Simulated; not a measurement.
## LiMoO2: one input, then a changed one

Structure from Materials Project entry mp-19338 (possibly hypothetical), not relaxed further.

First run: DFT, r2SCAN, all-electron PAW with datasets made for the crystal, scalar-relativistic.

Command: `dft run input.yaml --threads 1 --pin off --max-ram 4096MiB --backend cpu --events-out ev --progress --plain --runs-dir out` The run took 2.3 min on 1 thread of Arm Neoverse V2, on a shared host.

```yaml
crystal:
  lattice:
    - [1.3846350788, 0.7994194355, 5.349834149]
    - [-1.3846350788, 0.7994194355, 5.349834149]
    - [0.0, -1.598838871, 5.349834149]
  atoms:
    - { symbol: Li, position: [0.5, 0.5, 0.5] }
    - { symbol: Mo, position: [0.0, 0.0, 0.0] }
    - { symbol: O, position: [0.24639321, 0.24639321, 0.24639321] }
    - { symbol: O, position: [0.75360679, 0.75360679, 0.75360679] }
kpoints:
  mp_grid: { grid: [15, 15, 15] }
  band_path:
    path:
      - [0.0, 0.0, 0.0]
      - [0.5, 0.5, 0.5]
      - [0.8184473507, 0.1815526493, 0.5]
      - [0.5, -0.1815526493, 0.1815526493]
      - [0.5, 0.0, 0.0]
      - [0.0, 0.0, 0.0]
      - [0.3407763247, -0.3407763247, 0.0]
      - [0.6592236753, 0.0, 0.3407763247]
      - [0.5, 0.0, 0.5]
    npoints: 8
scf:
  occupations: { method: fermi_dirac, width: 0.05 }
hamiltonian:
  xc: r2scan
  pseudopotentials: { kind: all_electron, datasets: crystal }
output:
  forces: true
  stress: true
  eigenvalues: true
  efg: { contact_densities: true }
```

Result: converged; pressure -0.58 GPa; largest force 0.154 eV/Å; 10 SCF iterations.

Spin polarisation is left out, and whether a magnetic state lies lower isn't shown here.

The input is then changed:

```diff
@@ -28,4 +28,5 @@
   xc: r2scan
   pseudopotentials: { kind: all_electron, datasets: crystal }
+  hubbard: { sites: [{ species: Mo, l: d, u_eff: 1.0 }], double_counting: fll }
 output:
   forces: true
```

(1) Predict the outcome of the changed run.

Results:

(1) It was refused before any iteration. The program says:
```
Error: 2 input errors — fix all and re-run
  2. hamiltonian.pseudopotentials.datasets: crystal with hamiltonian.hubbard without hamiltonian.hubbard.projectors: augmentation-sphere — beside datasets made for the crystal a Hubbard term projects on shells inside the augmentation spheres: set hamiltonian.hubbard.projectors: augmentation-sphere, with a U that was fitted under it, at the same cutoff radius
```
